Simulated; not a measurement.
**SiH8N2F6: field gradients against cell size**

Reference cell: an entry of the Crystallography Open Database (COD) whose atoms were relaxed with PBE, the cell held.

Space group P6_3mc (No. 186); a = 5.8955, c = 9.5990 Å, γ = 120.00°.

| site | Wyckoff | site symmetry | x | y | z |
| --- | --- | --- | --- | --- | --- |
| Si | 2b | 3m. | 0.3333 | 0.6667 | 0.2436 |
| H3 | 6c | .m. | 0.5715 | 0.1430 | 0.4034 |
| H9 | 6c | .m. | 0.8093 | 0.9047 | 0.5541 |
| H15 | 2b | 3m. | 0.6667 | 0.3333 | 0.2612 |
| H17 | 2a | 3m. | 0.0000 | 0.0000 | 0.6962 |
| N19 | 2b | 3m. | 0.6667 | 0.3333 | 0.3683 |
| N21 | 2a | 3m. | 0.0000 | 0.0000 | 0.5891 |
| F23 | 6c | .m. | 0.0583 | 0.5292 | 0.1409 |
| F29 | 6c | .m. | 0.1955 | 0.3911 | 0.3478 |

One atom of each set is listed.

Computed with an electronic-structure code: DFT, PBE, plane waves and PAW, scalar-relativistic, 420 eV cutoff, Γ-centred 4×4×3 k-points, Fermi–Dirac smearing 0.02 eV.

The cell is scaled uniformly, and the ions keep their fractional positions. Five of the sites with a gradient are followed.

```
V/V₀  H3 V_zz (η)  H9 V_zz (η)  H15 V_zz (η)  H17 V_zz (η)  N19 V_zz (η)
0.99  3.15 (0.01)  3.15 (0.01)   3.22 (0.00)   3.22 (0.00)  0.093 (0.00)
1.00  3.08 (0.01)  3.08 (0.01)   3.15 (0.00)   3.15 (0.00)  0.092 (0.00)
1.01  3.01 (0.01)  3.01 (0.01)   3.08 (0.00)   3.07 (0.00)  0.091 (0.00)
1.06            ?            ?             ?             ?             ?
```

**Question.** Fill in the row for V/V₀ = 1.06 (V_zz in 10²¹ V/m²).

**Answer.** H3: 2.69 (0.01), H9: 2.69 (0.01), H15: 2.75 (0.00), H17: 2.75 (0.00), N19: 0.088 (0.00). Worked for H15: a power law through the other 3 rows, |V_zz| = 3.15 × (V/V₀)^-2.28, gives 2.76 at V/V₀ = 1.06, against 2.75 from the run (+0.0 %). Logarithmic slopes d ln|V_zz|/d ln V over the series: H3 -2.3, H9 -2.3, H15 -2.3, H17 -2.3, N19 -0.7. Point charges on a uniformly scaled lattice would give −1; charge that moves in the bonds makes the difference.

The atoms aren't relaxed in the scaled cells (forces up to 0.75 eV/Å): every bond scales with the cell, where a real crystal would keep its stiff bonds nearly fixed.

The lattice is static: at room temperature ammonium may turn and average the couplings of its hydrogen.

Timing: 4 timed runs behind this (inputs of 34 atoms) took 18 to 86 s of wall time each, on one thread of Intel Xeon Platinum 8488C (Sapphire Rapids). Launch command: `dft run input.yaml --threads 1 --pin off --max-ram 3072MiB --backend cpu --events-out ev --progress --plain --runs-dir out`. The hosts were shared with other jobs. The program was a development build.
